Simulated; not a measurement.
Field gradients of Ti4P3 from run to run

Cell of run 1: a Materials Project structure (computed, not necessarily an observed phase), atoms as given.

Space group I-43d (No. 220); a = 7.4155 Å.

```csv
site,Wyckoff,site symmetry,x,y,z
Ti,16c,.3.,0.9315,0.4315,0.0685
P,12a,-4..,0.7500,0.1250,0.0000
```

One atom of each set is listed; the run and its k-mesh use a cell of 14 atoms with edges of 6.42, 6.42, 6.42 Å.

Relaxed positions (PBE, cell held):

Ti (0.9312, 0.4312, 0.0688)
P (0.7500, 0.1250, 0.0000)

All runs are DFT with the program (plane waves and PAW, scalar-relativistic unless spin–orbit coupling is named, Γ-centred meshes, Fermi–Dirac smearing where given) in this cell.

Run 1: PBE, gradients read without the response of the cores, atoms as given; 420 eV, 6×6×6 k-points, smearing 0.05 eV.
Run 2: PBE, gradients read without the response of the cores, atoms relaxed; 420 eV, 6×6×6 k-points, smearing 0.05 eV.
Run 3: r2SCAN, gradients read without the response of the cores, at the relaxed atoms; 500 eV, 6×6×6 k-points, smearing 0.05 eV.

Question: What does each run give, and what moves the gradients most?

Answer: 

```json
{"run": "1", "Ti V_zz (η)": "0.90 (0.00)", "P V_zz (η)": "3.77 (0.00)"}
{"run": "2", "Ti V_zz (η)": "0.92 (0.00)", "P V_zz (η)": "3.69 (0.00)"}
{"run": "3", "Ti V_zz (η)": "0.93 (0.00)", "P V_zz (η)": "3.66 (0.00)"}
```

V_zz in 10²¹ V/m². Against run 1, the gradient tensors on these sites move by at most 0.08 in run 2 (P), 0.10 in run 3 (P). Taken one at a time, the positions of the atoms (as given or relaxed) move the tensors on these sites by up to 0.08 (largest principal value of the change, on P), the functional (r2SCAN with its higher cutoff) by 0.02 (P).

In runs 1, 2, 3 there is no gap above 0.1 eV, so the gradients can move by 10 % or more with the k-mesh.

Cost: 3 timed runs behind this (inputs of 14 atoms) needed 21 to 45 s of wall time each, on one thread of Intel Xeon Platinum 8488C (Sapphire Rapids). Launch command: `dft run input.yaml --threads 1 --pin off --max-ram 3072MiB --backend cpu --events-out ev --progress --plain --runs-dir out`. The hosts were shared, so the times are rough. The program was a development build.
